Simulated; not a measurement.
## H2SeO4 — field gradients at the nuclei

The cell is a Materials Project structure (computed, not necessarily an observed phase).

```cif
data_H2SeO4
_symmetry_space_group_name_H-M 'P2_12_12_1'
_symmetry_Int_Tables_number 19
_cell_length_a 4.5883
_cell_length_b 8.1535
_cell_length_c 8.4104
_cell_angle_alpha 90.000
_cell_angle_beta 90.000
_cell_angle_gamma 90.000
loop_
_atom_site_label
_atom_site_type_symbol
_atom_site_symmetry_multiplicity
_atom_site_Wyckoff_symbol
_atom_site_fract_x
_atom_site_fract_y
_atom_site_fract_z
H1 H 4 a 0.1908 0.2745 0.2948
H5 H 4 a 0.7348 0.5427 0.4941
Se Se 4 a 0.1821 0.5404 0.3782
O13 O 4 a 0.8404 0.1407 0.6730
O16 O 4 a 0.9675 0.1279 0.2742
O19 O 4 a 0.5544 0.1397 0.0364
O23 O 4 a 0.5757 0.5198 0.0124
```

One atom of each set is listed.

Method: Kohn–Sham DFT, r2SCAN, plane waves and PAW, scalar-relativistic, 500 eV cutoff, Γ-centred 5×3×3 k-points, Fermi–Dirac smearing 0.02 eV.

C_Q = eQV_zz/h, which is 24.18 MHz for Q = 1 b and V_zz = 10²¹ V/m²; η = (V_xx − V_yy)/V_zz.

²H: I = 1, Q = 2.858 mb; ¹⁷O: I = 5/2, Q = -25.58 mb. Q values from Pyykkö, Mol. Phys. 116, 1328 (2018).

| site | atoms | first shell | V_zz (10²¹ V/m²) | η | C_Q (MHz) |
| --- | --- | --- | --- | --- | --- |
| H1 | 4 | 1 O at 1.01 Å; also 1 O at 1.58 Å | 2.56 | 0.17 | 0.177 |
| H5 | 4 | 1 O at 1.02 Å; also 1 O at 1.57 Å | 2.30 | 0.17 | 0.159 |
| Se | 4 | 4 O at 1.62–1.71 Å | -8.60 | 0.63 | – |
| O13 | 4 | 1 H at 1.01 Å, 1 Se at 1.70 Å, angle 112° | 16.44 | 0.87 | -10.2 |
| O16 | 4 | 1 Se at 1.62 Å; also 1 H at 1.58 Å | 18.82 | 0.14 | -11.6 |
| O19 | 4 | 1 Se at 1.62 Å; also 1 H at 1.57 Å | 18.92 | 0.13 | -11.7 |
| O23 | 4 | 1 H at 1.02 Å, 1 Se at 1.71 Å, angle 110° | 16.48 | 0.81 | -10.2 |

At H1 and H5 V_zz points along its bond to O (within 1°) in each case. At O16 and O19 V_zz points along its bond to Se (within 3°) in each case.

Se has no stable isotope with a ground-state quadrupole moment in the table, so no C_Q is given.

The largest force is 0.4 eV/Å, so the atoms aren't at the calculated equilibrium and relaxing them would move these values.

The run took 1.8 min of wall time (1.7 min of CPU time) and 1.3 GiB at its peak, on 1 thread of Intel Xeon Platinum 8488C (Sapphire Rapids) (x86_64; 64 cores open to the job, memory cap 2.5 GiB, no GPU), a shared host with a load of 0.6 a core.
